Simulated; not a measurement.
## YAu: the change of pressure with volume scale

Results calculated with an electronic-structure code, not measured. Periodic Kohn-Sham DFT of a crystal at fixed atoms, scaled to volume_scale times the given cell; pressure positive in compression, energy less spherical unpolarised free atoms, largest_vzz the field gradient of largest size among the nuclei.

The cell before it is scaled or strained (space group Pm-3m, No. 221):
```
cell vectors (Å)
   3.5590     0.0000     0.0000
   0.0000     3.5590     0.0000
   0.0000     0.0000     3.5590
atoms (fractions of the cell vectors)
Y   0.50000  0.50000  0.50000
Au  0.00000  0.00000  0.00000
```

Settings of every row: method frozen-core PAW; functional LDA; relativity scalar; k mesh 10x10x10; filling fermi-dirac; smearing width 0.05 eV; wave cutoff 420 eV; paw set soft_2.

Atom start moment: 0 on all atoms.

Limits: PAW files made with PBE; no spin-orbit coupling on heavy atoms.

```
row  volume scale  V (Å³/atom)  pressure (GPa)
  1          0.94       21.188            2.92
  2          0.96       21.638            0.56
  3          0.98       22.089          -1.553
  4          0.99       22.315          -2.525
  5             1        22.54          -3.443
  6          1.01       22.765               ?
  7          1.02       22.991          -5.132
  8          1.04       23.442           -6.64
  9          1.06       23.892          -7.983
```

Question: what pressure should row 6 give?

Worked fit of pressure. Take u = (V_r/V)^(2/3) − 1 with V_r = 22.428 Å³ an atom, which is twice the finite (Eulerian) strain; such expansions in the strain, on which the Birch-Murnaghan equation of state is built, carry the rest volume and the bulk modulus. The shown rows have u = 0.03864, 0.02419, 0.01021, 0.00337, -0.00332, -0.01639, -0.02905, -0.04128. Least squares give pressure = −2.993 + 136.974 × u + 402.88 × u² + 320 × u³ GPa; a parabola predicts inner rows, each left out in turn, worse (root mean square 0.0051 against 0.0014 GPa). The rows lie off it by 0.000, -0.001, -0.001, 0.002, 0.000, -0.001, 0.000, 0.000. The pressure vanishes at u = 0.0206, or V = 21.75 Å³ an atom, and there the bulk modulus at fixed shape and fractions is B = −V dP/dV = (2/3)(1 + u) dP/du = 105 GPa. The withheld row has u = -0.00989, so the fit gives −2.993 + 136.974 × (-0.00989) + 402.88 × (-0.00989)² + 320 × (-0.00989)³ = -4.309 GPa.

The calculation gave -4.312 GPa. The fit lies 0.003 GPa (0.028 % of the column's range) above it; its largest miss of a shown row is 0.002 GPa.

Timing: 9 timed runs behind this (inputs of 2 atoms) took 3.5 to 11 s of wall time each (median 4.1 s), on one thread of Arm Neoverse V2. Launch command: `dft run input.yaml --threads 1 --pin off --max-ram 3072MiB --backend cpu --events-out ev --progress --plain --runs-dir out`. The hosts were shared, and the program was a development build.
